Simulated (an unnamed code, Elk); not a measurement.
**Se: computed DOS**

```xyz
3
Lattice="4.3662 0.0000 0.0000 -2.1831 3.7812 0.0000 0.0000 0.0000 4.9536" Properties=species:S:1:pos:R:3 pbc="T T T"
Se    0.9841    0.0000    1.6512
Se   -0.4921    0.8523    3.3024
Se    1.6910    2.9289    0.0000
```

The conventional cell has a = 4.366 Å, b = 4.366 Å, c = 4.954 Å, α = 90.00°, β = 90.00°, γ = 120.00°. Se (atom 1) has 2 Se at 2.37 Å as nearest neighbours.

The cell is COD entry 9012501, as deposited and not checked against the literature; nothing was relaxed.

Computed with Elk 11.2.3 with local patches, DFT, PBE, all-electron APW+lo, Dirac cores, scalar-relativistic bands.

Sampling and basis: a Γ-centred 6×6×5 k mesh, Fermi–Dirac smearing of 0.0272 eV, R·Kmax = 8 on the mean sphere radius, lmax = 10, no spin polarisation; the unnamed code's LAPW agrees with Elk's plain run of this crystal within 0.15 eV in the gap (where the two part, Elk's levels and gaps are left out).

States per eV and cell, averaged over 0.4 eV, from -13.0 to 6.9 eV, with energies (bin centres) from the valence-band top; empty bins are left out. The partial columns, the largest 4 alone, are parts inside the muffin-tin spheres by angular momentum, or the part between the spheres (interstitial), summed over atoms of an element.

```tsv
E (eV)	total	interstitial	Se p	Se s	Se d
-12.9	0.84	0.26	0.04	0.54	0.00
-12.5	0.85	0.26	0.04	0.55	0.00
-12.1	0.53	0.16	0.02	0.35	0.00
-11.7	0.66	0.19	0.03	0.44	0.00
-11.3	1.05	0.29	0.04	0.70	0.01
-10.9	1.31	0.37	0.05	0.89	0.00
-10.6	1.35	0.37	0.04	0.93	0.00
-10.2	0.61	0.16	0.02	0.44	0.00
-9.8	0.19	0.04	0.00	0.14	0.00
-9.4	0.01	0.00	0.00	0.01	0.00
-5.9	0.32	0.17	0.15	0.00	0.00
-5.5	1.48	0.78	0.68	0.02	0.01
-5.2	3.08	1.59	1.40	0.06	0.03
-4.8	3.39	1.72	1.56	0.08	0.03
-4.4	1.88	0.94	0.85	0.07	0.01
-4.0	1.65	0.83	0.75	0.06	0.01
-3.6	2.62	1.30	1.21	0.10	0.01
-3.2	1.12	0.55	0.51	0.04	0.01
-2.8	0.49	0.26	0.20	0.02	0.01
-2.5	1.39	0.73	0.59	0.05	0.02
-2.1	2.51	1.28	1.13	0.07	0.03
-1.7	3.72	1.85	1.72	0.09	0.04
-1.3	2.40	1.17	1.16	0.04	0.03
-0.9	2.63	1.23	1.33	0.04	0.02
-0.5	1.92	0.86	0.99	0.04	0.02
-0.1	0.52	0.22	0.28	0.02	0.01
1.0	0.02	0.01	0.01	0.00	0.00
1.4	1.42	0.66	0.64	0.08	0.04
1.8	3.40	1.59	1.54	0.17	0.09
2.2	3.08	1.44	1.43	0.12	0.09
2.5	3.12	1.40	1.54	0.08	0.10
2.9	2.42	1.02	1.27	0.04	0.07
3.3	1.45	0.57	0.81	0.02	0.04
3.7	0.61	0.23	0.36	0.01	0.02
4.1	0.04	0.01	0.02	0.00	0.00
5.2	0.04	0.03	0.00	0.00	0.00
5.6	0.79	0.64	0.06	0.01	0.08
6.0	2.39	1.92	0.21	0.03	0.23
6.4	2.21	1.76	0.21	0.02	0.22
6.8	1.40	1.11	0.12	0.02	0.15
```

(1) Which of the resolved shells contributes most in the top eV of the valence band?

## Answers

(1) Se p, with 52 % of all states there; Se s follows with 2 %.

Wall times with 3 atoms in the input: unnamed code, 44 s, on one thread (processor not recorded). Time covers all that its run computed. The unnamed code was a development build.
